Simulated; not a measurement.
# A vibration from a frozen displacement in YAu

The calculation used DFT PBEsol, scalar-relativistic, plane waves, PAW. The runs took a 420 eV cutoff, a Γ-centred 14×14×14 mesh and Gaussian smearing (0.15 eV). Spin–orbit coupling is left out, which matters for the heavy elements here. No spin polarisation. Energies are free energies at this smearing, counted from the undisturbed cell; pressure is positive in compression.

Reference structure (as given, not relaxed at this level; it stands at -0.6 GPa, and it needn't be the usual structure):

```yaml
crystal:
  lattice:
    - [3.55900, 0.00000, 0.00000]
    - [0.00000, 3.55900, 0.00000]
    - [0.00000, 0.00000, 3.55900]
  atoms:
    - { symbol: Y, position: [0.50000, 0.50000, 0.50000] }
    - { symbol: Au, position: [0.00000, 0.00000, 0.00000] }
```

Every Au atom is moved by x along the Cartesian unit vector (-0.577, -0.577, -0.577); the cell and all other atoms stay fixed. The cell's volume is 45.08 Å³; the moved atoms weigh 196.967 u together and the others 88.906 u.

| x (Å) | ΔE (meV/cell) | total force on the moved atoms along the move (eV/Å) | pressure (GPa) |
| --- | --- | --- | --- |
| -0.1000 | 11.58 | 0.2347 | -0.3857 |
| -0.0500 | 2.86 | 0.1150 | -0.5728 |
| 0.0000 | 0.00 | 0.0000 | -0.6354 |
| 0.0750 | 6.47 | -0.1739 | -0.4947 |

Q: What frequency belongs to this motion?

A: The force constant is k = −dF/dx = 2.308 eV/Å², from the parabola through x = -0.0500, 0 and 0.0750. In every cell the moved atoms swing against the rest, so the mass is μ = m₁m₂/(m₁ + m₂) = 61.256 u, and ν̃ = 521.5 cm⁻¹ × √(|k|/μ) = 101 cm⁻¹. To first order in x, and within 1 %, the force on every atom lies along the move and, within each of the two groups, in proportion to the atom's mass, so this is itself a mode at the zone centre of this cell.

Q: How far does the harmonic law reach?

A: At x = -0.100 Å, kx²/2 = 11.54 meV against the computed 11.58 meV (+0.3 %): the well is still close to harmonic there.

In a metal these slopes depend on the k mesh and the smearing.

Time and hardware: 4 of the runs behind this (PBEsol single point; inputs of 2 atoms) took 6.7 to 20 s of wall time each, on one thread of Arm Neoverse V1 (where recorded). Launch command of the longest: `dft run input.yaml --threads 1 --pin off --max-ram 1228MiB --backend cpu --events-out ev --progress --plain --runs-dir out`. Some hosts were shared with other jobs. The program was a development build.
